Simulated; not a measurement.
Crystal: TiGe2.

```
CELL_PARAMETERS angstrom
0.00000 4.29700 4.43200
2.51500 0.00000 4.43200
2.51500 4.29700 0.00000
ATOMIC_POSITIONS crystal
Ge 0.91700 0.91700 0.58300
Ge 0.58300 0.58300 0.91700
Ge 0.33300 0.33300 0.66700
Ge 0.66700 0.66700 0.33300
Ti 0.25000 0.25000 0.25000
Ti 0.00000 0.00000 0.00000
```

A run of the program on this cell left the log below. Logs are shortened: lines on timing, memory, paths and dates and some standing lists are left out, and cuts for length are marked.

```text
Warning: RAYON_NUM_THREADS=2 ignored (pool sized by the plan → 2); use --threads N
Engine: dft, aarch64-unknown-linux-gnu
Pseudopotentials: kind: paw
Pseudopotential: Ge, paw, valence charge 14, recommended cutoff 420 eV (normal), Ge.paw
Pseudopotential: Ti, paw, valence charge 12, recommended cutoff 420 eV (normal), Ti.paw
Functional definition: PBE
  parameter kappa = 0.804
  parameter beta = 0.06672455060314922
  exchange = pbe_x(kappa = kappa, mu = beta*pi^2/3)
  correlation = pbe_c(beta = beta)
Crystal: 6 atoms, lattice volume = 95.793 Å³
Basis set: ecut = 420 eV, 1905 PW (Γ), exchange–correlation on 90×72×72 points (8 copies of the dense FFT grid, shifted against one another)
Bands: 48, of which v1, the nominal top of the filled ones, is band 40 counted from 1 (39 counted from 0)
Symmetry: 8 space group operations
Space group: Fddd (ITA 70), of the structure as read, at distance tolerance 4.6e-5 Å
k-points: 64 of 343
Non-local potential: Ge, projectors of the file, l = 0: 2, l = 1: 2, l = 2: 3, l = 3: 1
Non-local potential: Ti, projectors of the file, l = 0: 3, l = 1: 2, l = 2: 3, l = 3: 1
PAW form: soft (Blöchl's): semilocal exchange-correlation on the pseudo side does not see the compensation charge
PAW one-centre angular grid: Ge, 590 points (default); XC on 64 Gauss nodes
PAW one-centre angular grid: Ti, 590 points (default); XC on 64 Gauss nodes
[... 19 lines left out ...]
Fermi energy:    13.822974 eV
--- Per-component energies (eV) ---
  E_band       = -598.482936
  E_kinetic    = 997.424544
  E_local      = -9614.219656  (includes V_loc(G=0)·N_el)
  E_nonlocal   = 1688.933373
  E_hartree    = 4214.209051
  E_xc         = -502.467263
  E_vxc        = -509.538113  (∫ρ·V_xc dr)
  E_paw        = -10172.797462  (= ΣΔE_a)
  E_vpaw       = -1589.501113  (= ΣTr[D̂ρ^β])
  E_aug_tail   = 0.001367  (compensation charges beyond the density's cutoff)
  E_ewald      = -8792.748508
  E_smearing   = -0.022518  (= −TS)
  E_closure    = -0.000000  (closes the sum)
  Σ components = -22181.687073   (vs F -22181.687073, Δ=0.00e0)
--- Forces (eV/Å), atoms counted from 1 ---
  atom   1  Ge     0.00000000     0.00000000     0.13656731
  atom   2  Ge     0.00000000     0.00000000    -0.13656731
  atom   3  Ge     0.00000000     0.00000000    -0.13656731
  atom   4  Ge     0.00000000     0.00000000     0.13656731
  atom   5  Ti     0.00000000     0.00000000     0.00000000
  atom   6  Ti     0.00000000     0.00000000     0.00000000
  max |Σ_I F_I| component: 0.00e0 eV/Å
--- Stress (GPa, compression-positive) ---
        3.720473       0.000000       0.000000
        0.000000       8.052425       0.000000
        0.000000       0.000000      -3.299579
  P = ⅓ Tr σ = 2.8244 GPa (28.244 kbar)
--- Band table (eV; the first three rows and the last of 64) ---
  k-point 0: bands = ["-42.8864", "-42.8705", "-19.2590", "-19.1904", "-19.1811", "-19.1761", "-19.1650", "-19.1171", "-10.6677", "-10.6481", "-10.5996", "-10.5902", "-10.5693", "-10.5599", "-10.5488", "-10.5454", "-10.5426", "-10.5241", "-10.5138", "-10.4971", "-10.4956", "-10.4925", "-10.4835", "-10.4776", "-10.4679", "-10.4530", "-10.4470", "-10.4073", "1.0067", "6.4313", "6.5756", "8.7980", "8.8749", "9.4187", "10.2779", "11.5411", "11.6794", "12.0256", "12.0312", "12.2211", "12.8775", "15.4808", "16.0781", "16.2522", "16.4451", "16.8753", "16.9675", "16.9989"]
  k-point 1: bands = ["-42.8858", "-42.8710", "-19.2572", "-19.1985", "-19.1817", "-19.1702", "-19.1641", "-19.1190", "-10.6688", "-10.6522", "-10.5995", "-10.5822", "-10.5781", "-10.5650", "-10.5506", "-10.5449", "-10.5358", "-10.5237", "-10.5147", "-10.4959", "-10.4934", "-10.4888", "-10.4865", "-10.4775", "-10.4649", "-10.4500", "-10.4464", "-10.4106", "1.2000", "5.9905", "6.5078", "7.8388", "9.3718", "9.9393", "10.3366", "11.2428", "11.6912", "11.8456", "12.3664", "12.7823", "12.9577", "15.3122", "16.0524", "16.1351", "16.4161", "16.4778", "16.6592", "16.9232"]
  k-point 2: bands = ["-42.8842", "-42.8725", "-19.2528", "-19.2096", "-19.1845", "-19.1662", "-19.1589", "-19.1231", "-10.6684", "-10.6556", "-10.6159", "-10.5875", "-10.5751", "-10.5705", "-10.5446", "-10.5409", "-10.5357", "-10.5195", "-10.5059", "-10.4947", "-10.4933", "-10.4879", "-10.4835", "-10.4752", "-10.4618", "-10.4540", "-10.4380", "-10.4187", "1.7567", "5.2969", "5.7429", "7.4812", "9.2010", "9.7563", "10.7645", "11.2732", "11.9821", "12.6071", "12.8092", "12.9399", "13.7508", "14.8754", "15.8542", "15.9537", "16.0715", "16.1418", "16.7530", "17.0598"]
  k-point 63: bands = ["-42.8788", "-42.8780", "-19.2275", "-19.2212", "-19.1905", "-19.1858", "-19.1349", "-19.1332", "-10.6639", "-10.6590", "-10.5981", "-10.5944", "-10.5836", "-10.5710", "-10.5543", "-10.5493", "-10.5375", "-10.5375", "-10.4981", "-10.4980", "-10.4907", "-10.4889", "-10.4719", "-10.4708", "-10.4588", "-10.4565", "-10.4248", "-10.4248", "2.8534", "2.8938", "6.6567", "7.5536", "9.2305", "10.4062", "10.9558", "11.6247", "11.9510", "12.2671", "12.6050", "12.7918", "14.8037", "14.8665", "16.0921", "16.1090", "16.2270", "16.4596", "16.6866", "16.8551"]
```

What input gives this log?

Single point with PBE, no spin polarisation. The files as run (others can give the same):

input.yaml
```yaml
crystal:
  lattice:
    - [0.0, 4.297, 4.432]
    - [2.515, 0.0, 4.432]
    - [2.515, 4.297, 0.0]
  atoms:
    - { symbol: Ge, position: [0.917, 0.917, 0.583] }
    - { symbol: Ge, position: [0.583, 0.583, 0.917] }
    - { symbol: Ge, position: [0.333, 0.333, 0.667] }
    - { symbol: Ge, position: [0.667, 0.667, 0.333] }
    - { symbol: Ti, position: [0.25, 0.25, 0.25] }
    - { symbol: Ti, position: [0.0, 0.0, 0.0] }
hamiltonian:
  xc: pbe
  pseudopotentials: { kind: paw }
kpoints:
  mp_grid: { grid: [7, 7, 7] }
scf:
  occupations: { method: fermi_dirac, width: 0.05 }
output:
  forces: true
  stress: true
  eigenvalues: true
```

Potentials or basis: built-in PAW.
Launch:
```sh
$ dft run input.yaml --threads 2 --pin off --max-ram 5120MiB --backend cpu --events-out ev --progress --plain --runs-dir out
```

Timing: the PBE single point behind this (6 atoms in its input) took 9.9 s on 2 threads of Arm Neoverse V1, with a peak memory of 0.53 GiB. The host was shared, so the time is rough. The program was a development build.
